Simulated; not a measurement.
Crystal: Fe.

```
CELL_PARAMETERS angstrom
-1.44300 1.44300 1.44300
1.44300 -1.44300 1.44300
1.44300 1.44300 -1.44300
ATOMIC_POSITIONS crystal
Fe 0.00000 0.00000 0.00000
```

Base run:

| Item | Value |
| --- | --- |
| Program | unnamed code |
| Functional | PBE |
| Potentials or basis | all-electron LAPW, scalar-relativistic |
| Cutoff | 303 eV (chosen from the basis error) |
| Basis error allowed | 0.001 eV/atom |
| k mesh | 13 × 13 × 13 |
| Occupations | fermi-dirac, width 0.05 eV |
| Spin | collinear spin, ferromagnetic start |
| Starting moments | [3.0] μB |

Its results: pressure -9.8 GPa; net moment 2.24 μB per cell; site moments Fe +2.30 μB.

After a change of settings the same cell gave: pressure -4.0 GPa; net moment 2.65 μB per cell; site moments Fe +2.80 μB. Which change was it?
A. functional from PBE to PBEsol
B. functional from PBE to r2SCAN
C. functional from PBE to LDA

B.

Wall time of the runs: PBEsol band structure, 8.6 s; LDA band structure, 9.1 s; PBE band structure, 9.5 s; r2SCAN band structure, 14 s. They ran on 2 threads of AMD EPYC 7R13 (Zen 3). Each time covers all that its run computed. The hosts were shared, and the program was a development build.
